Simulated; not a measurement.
# PbSe with Li replacing Pb: Gradients around a point defect

Defect: Li replacing Pb, cell charge -1, 54 atoms; a supercell of PbSe (rock salt type, Fm-3m) built from a structure deposited in the COD, with the ions relaxed around the defect (PBE).

Space group Fm-3m (No. 225); a = 18.3639 Å.

```
site  Wyckoff  site symmetry       x       y       z
  Li       4a           m-3m  0.0000  0.0000  0.0000
 Pb2      48h           m.m2  0.1647  0.1647  0.0000
 Pb5      32f            .3m  0.3338  0.1662  0.1662
Pb15      24e           4m.m  0.5000  0.5000  0.3311
Se28      32f            .3m  0.1669  0.1669  0.1669
Se30      24e           4m.m  0.5000  0.5000  0.1610
Se32      48i           m.m2  0.5000  0.3329  0.3329
Se41       4b           m-3m  0.5000  0.5000  0.5000
```

One atom of each set is listed; the run and its k-mesh use a cell of 54 atoms with edges of 12.99, 12.99, 12.99 Å.

All values are calculated (DFT, PBE, plane waves and PAW, scalar-relativistic, 420 eV cutoff, Γ-centred 2×2×2 k-points, Fermi–Dirac smearing 0.01 eV, cell charge -1), not measured.

C_Q = eQV_zz/h, which is 24.18 MHz for Q = 1 b and V_zz = 10²¹ V/m²; η = (V_xx − V_yy)/V_zz.

Moments used: Q(7Li) = -40.10 mb. A dash for C_Q marks nuclei without such a moment.

Q: What gradients do the nuclei at and around the defect feel?

A: The run is not spin-polarised.

| site | atoms alike | distance (Å) | V_zz (10²¹ V/m²) | η | C_Q (MHz) |
| --- | --- | --- | --- | --- | --- |
| Li | 1 | 0.00 | 0.00 | – | 0 |
| Se30 | 6 | 2.96 | -7.49 | 0.00 | – |
| Pb2 | 12 | 4.28 | 1.43 | 0.13 | – |
| Se28 | 8 | 5.31 | 0.59 | 0.00 | – |
| Pb15 | 6 | 6.08 | 2.06 | 0.00 | – |
| Se32 | 12 | 6.84 | -1.55 | 0.25 | – |
| Pb5 | 8 | 7.50 | 0.081 | 0.00 | – |
| Se41 | 1 | 9.18 | 0.00 | – | – |

In the pure host every site is cubic and has no gradient, so all of these come from the defect and its images.

The impurity has 6 Se at 2.96 Å.

The defect repeats with the cell of 54 atoms, so it feels its images. Se32, Pb5 and Se41 lie about as near to a second image as to the first, so V_zz and η there (zeros too) aren't those beside a lone defect. The relaxation keeps the site symmetry m-3m of the start, so the impurity can't leave its site; a start off the site could end lower. A uniform background compensates the cell's charge. Spin–orbit coupling is left out, which by the program's warning shifts gradients at and beside heavy atoms such as Pb by some per cent, and by up to a factor of two. With a gap of 0.4 eV on this mesh, small gradients can still move by 0.1 × 10²¹ V/m² or more as the k-mesh gets denser.

A run of the calculation behind this (54 atoms in its input) took 4.9 min of wall time on 4 threads of Arm Neoverse V1, with a peak memory of 7.5 GiB. Command: `dft run input.yaml --threads 4 --pin off --max-ram 10240MiB --backend cpu --events-out ev --progress --plain --runs-dir out`. The machine was shared, so the time is rough. The program was a development build.
